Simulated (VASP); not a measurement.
# BaO, infrared activities and static dielectric tensor: which settings are enough?

BaO, Fm-3m (no. 225), 2 atoms in the cell. R2SCAN, infrared activities and static dielectric tensor; PAW potentials Ba_sv, O (PBE set). VASP 6.6.1.

Wanted: optical frequencies within 3 cm⁻¹; ion-clamped dielectric constant, mean within 1 %; static dielectric constant, mean within 3 %; Born charges within 0.03 e.

Geometry: relaxed with this functional.

POSCAR:
```
BaO
1.0
    0.0000000000      2.7910407180      2.7910407180
    2.7910407180      0.0000000000      2.7910407180
    2.7910407180      2.7910407180      0.0000000000
Ba O
1 1
Direct
    0.0000000000      0.0000000000      0.0000000000
    0.5000000000      0.5000000000      0.5000000000
```

## k mesh

| k mesh | Optical frequencies, largest deviation (cm⁻¹) | Ion-clamped dielectric constant, mean | Static dielectric constant, mean | Born charges, largest deviation (e) |
|---|---|---|---|---|
| 4x4x4 | 6.8 | 3.904 | 48.05 | 0.006 |
| 6x6x6 | 0.3 | 3.935 | 43.22 | 0.000 |
| 8x8x8 | 0.5 | 3.941 | 42.89 | 0.000 |
| 10x10x10 (reference) | 0.0 | 3.943 | 43.07 | 0.000 |
| 12x12x12 | ran out of time | ran out of time | ran out of time | ran out of time |

## Question

The rows run from the loosest to the tightest. For each series: choose the loosest value from which every tighter one stays within half of the tolerance.

## Answer

- k mesh: 6x6x6

## All choices together

| Input | Optical frequencies, largest deviation (cm⁻¹) | Ion-clamped dielectric constant, mean | Static dielectric constant, mean | Born charges, largest deviation (e) |
|---|---|---|---|---|
| chosen settings | 0.3 | 3.935 | 43.22 | 0.000 |
| reference settings throughout | 0.0 | 3.943 | 43.07 | 0.000 |

The chosen settings stay within the tolerance of the reference run, but the reference itself isn't shown to be converged in: Plane-wave cutoff (eV), SCF threshold (eV).

Values of the reference run: Optical frequencies: 119.9, 119.9, 119.9 cm⁻¹.

## The input

INCAR:
```
PREC = Accurate
ENCUT = 520
EDIFF = 1E-8
ISMEAR = 0
SIGMA = 0.02
LREAL = F
LASPH = T
ALGO = Normal
NELM = 120
LWAVE = F
LCHARG = F
METAGGA = R2SCAN
LMIXTAU = T
IBRION = 6
NFREE = 2
POTIM = 0.015
NSW = 1
ISIF = 2
LCALCEPS = T
KPAR = 1
```

KPOINTS:
```
Automatic mesh
0
Gamma
  6 6 6
  0 0 0
```

Commands:
```
cat potpaw_PBE.64/Ba_sv/POTCAR potpaw_PBE.64/O/POTCAR > POTCAR
mpirun -np 2 vasp_std > vasp.out
```

Limits: the cell was relaxed beforehand at a higher cutoff and on a dense mesh; whether these settings would do for relaxing it wasn't tried.

The chosen input took VASP 6.6.1 560 s on 2 cores (Intel Xeon 6975P-C (Granite Rapids)), a shared host.
